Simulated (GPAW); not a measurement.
Runs of GPAW 26.7.0 on Ta3W. Symmetry: Fm-3m, No. 225, cubic system. Conventional cell: a = 6.534 Å, b = 6.534 Å, c = 6.534 Å, α = 90.00°, β = 90.00°, γ = 90.00°. W (site symmetry m-3m) has 8 Ta at 2.83 Å as nearest neighbours. Around Ta (site symmetry m-3m) lie 8 Ta at 2.83 Å. Ta (site symmetry -43m) has 4 W at 2.83 Å and 4 Ta at 2.83 Å as nearest neighbours. The cell comes from a database or a generator and needn't be the stable form of this composition.

```tsv
task	level	potentials or basis	band path	band points	pressure (GPa)	V0 of scaled cells (Å³/atom)	B0 (GPa)
band structure	PBEsol	PAW data sets generated in the run's folder for this functional, pw	GXWKGLUWLK,UX	80	-4.8	-	-
equation of state	LDA	the program's PAW data sets (release 1.2.1) made for this functional, pw	-	-	-	16.64	(b)
equation of state	PBEsol	PAW data sets generated in the run's folder for this functional, pw	-	-	-	17.07	(a)
band structure	LDA	the program's PAW data sets (release 1.2.1) made for this functional, pw	GXWKGLUWLK,UX	80	-10.4	-	-
```

Alike in all rows: no spin polarisation; cell as given; k mesh 7 × 7 × 7; cutoff (eV) 600; smearing fermi-dirac 0.05 eV.

Estimate the missing entries.

(a) 236; (b) 243.

Wall times with 4 atoms in the input: LDA band structure, 2.5 min; PBEsol band structure, 2.6 min; LDA equation of state, 5.2 min; PBEsol equation of state, 5.6 min. They ran on one thread of Arm Neoverse V2. Each time covers all that its run computed. The hosts were shared with other jobs, which can slow a run.
